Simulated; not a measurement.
**Relaxation of Co2Ge**

The calculation used DFT PBEsol, scalar-relativistic, plane waves, PAW. Run with 420 eV cutoff, 12×12×8 k-mesh, Gaussian smearing of 0.10 eV, no spin polarisation.

What was changed: biaxial strain in the a-b plane, c and atoms relaxed: +2.0 %.

Command:

```bash
dft run input.yaml --threads 1 --pin off --max-ram 2560MiB --backend cpu --events-out ev --progress --plain --runs-dir out
```

Input:

```yaml
crystal:
  lattice:
    - [4.0263666545, 0.0, 0.0]
    - [-2.0131833273, 3.4869358078, 0.0]
    - [0.0, 0.0, 4.8723327428]
  atoms:
    - { symbol: Co, position: [0.6666666667, 0.3333333333, 0.25] }
    - { symbol: Co, position: [0.0, 0.0, 0.5] }
    - { symbol: Co, position: [0.0, 0.0, 0.0] }
    - { symbol: Co, position: [0.3333333333, 0.6666666667, 0.75] }
    - { symbol: Ge, position: [0.3333333333, 0.6666666667, 0.25] }
    - { symbol: Ge, position: [0.6666666667, 0.3333333333, 0.75] }
basis:
  ecutwfc: 420
kpoints:
  mp_grid: { grid: [12, 12, 8] }
hamiltonian:
  xc: pbesol
scf:
  occupations: { method: gaussian, width: 0.1 }
output:
  forces: true
  stress: true
  eigenvalues: true
relax:
  adjacent_minimum: "off"
  f_tol: 0.008
  max_steps: 40
  cell: { stress_tol: 0.015, fix: [a, b, gamma] }
```

F is the free energy. Steps run on the plane waves of an earlier cell, but the last one, and at times one on the way, on a freshly chosen basis, so a repeated geometry can differ a little in energy. The held parts of the cell keep their stress, so P needn't end at zero.

Steps:

```tsv
step	F − F(1) (eV)	largest force component (eV/Å)	V (Å³/atom)	P (GPa)
1	0.0000	0.000	11.401	-6.33
2	-0.0002	0.000	11.414	-6.55
3	-0.0003	0.000	11.424	-6.74
4	-0.0004	0.000	11.424	-6.73
```

Relaxed structure:

```cif
data_structure
_symmetry_space_group_name_H-M 'P 1'
_symmetry_Int_Tables_number 1
_cell_length_a 4.0264
_cell_length_b 4.0264
_cell_length_c 4.8822
_cell_angle_alpha 90.000
_cell_angle_beta 90.000
_cell_angle_gamma 120.000
_cell_volume 68.54
loop_
_atom_site_label
_atom_site_type_symbol
_atom_site_fract_x
_atom_site_fract_y
_atom_site_fract_z
_atom_site_occupancy
Co1 Co 0.66667 0.33333 0.25000 1
Co2 Co 0.00000 0.00000 0.50000 1
Co3 Co 0.00000 0.00000 0.00000 1
Co4 Co 0.33333 0.66667 0.75000 1
Ge1 Ge 0.33333 0.66667 0.25000 1
Ge2 Ge 0.66667 0.33333 0.75000 1
```

The structure is hexagonal, space group P6_3/mmc (No. 194). Conventional cell: a = 4.026 Å, b = 4.026 Å, c = 4.882 Å, α = 90.00°, β = 90.00°, γ = 120.00°. Co (site symmetry -6m2) is surrounded by 5 Ge at 2.32 to 2.44 Å and 6 Co at 2.63 Å. Co (site symmetry -3m) has 8 Co at 2.44 to 2.63 Å and 6 Ge at 2.63 Å as nearest neighbours. Around Ge (site symmetry -6m2) lie 11 Co at 2.32 to 2.63 Å.

The run converged. The run took 50 s on 1 thread of Intel(R) Xeon(R) 6975P-C (Granite Rapids) (shared host), peak memory 0.63 GiB.